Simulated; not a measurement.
BeSe:

```
Se Be
1.0
     0.00000    2.53500    2.53500
     2.53500    0.00000    2.53500
     2.53500    2.53500    0.00000
Se Be
1 1
Direct
  0.75000 0.75000 0.75000
  0.00000 0.00000 0.00000
```

```yaml
Program: an electronic-structure code
Task: relaxation of cell and atoms
Functional: revPBE
Potentials_or_basis: built-in PAW
Cutoff: "420 eV (not typed: the program's choice for these potentials)"
k_mesh: 9 × 9 × 9
Occupations: fermi-dirac, width 0.05 eV
Spin: no spin polarisation
```

At the start: volume 16.29 Å³/atom.

Q: Where does the relaxation end?

A: It ends after 5 steps and the volume is 17.71 Å³/atom (+8.7 %); space group F-43m (No. 216, to 0.05 Å).

The path:
```tsv
step	energy change (eV)	largest force (eV/Å)	volume (Å³)
1	0.0000	0.0000	32.58
2	-0.0548	0.0000	34.69
3	-0.0583	0.0000	35.34
4	-0.0583	0.0000	35.43
5	-0.0586	0.0000	35.43
```

Final structure:
```cif
data_structure
_symmetry_space_group_name_H-M 'P 1'
_symmetry_Int_Tables_number 1
_cell_length_a 3.6865
_cell_length_b 3.6865
_cell_length_c 3.6865
_cell_angle_alpha 60.000
_cell_angle_beta 60.000
_cell_angle_gamma 60.000
_cell_volume 35.43
loop_
_atom_site_label
_atom_site_type_symbol
_atom_site_fract_x
_atom_site_fract_y
_atom_site_fract_z
_atom_site_occupancy
Se1 Se 0.75000 0.75000 0.75000 1
Be1 Be 0.00000 0.00000 0.00000 1
```

Caveat: the plane-wave basis is chosen anew once the cell has moved, so the energies of steps on either side of that aren't comparable; the PAW data sets come from PBE, with cores solved anew for the run's functional, which leaves a small shift of forces and pressure.

Timing: the revPBE cell relaxation behind this (2 atoms in its input) needed 12 s on 2 threads of Intel Xeon at 2.5 GHz (Skylake/Cascade Lake), with a peak memory of 0.35 GiB. The command was `dft run input.yaml --threads 2 --pin off --max-ram 5632MiB --backend cpu --events-out ev --progress --plain --runs-dir out`. The host was shared, and the program was a development build.
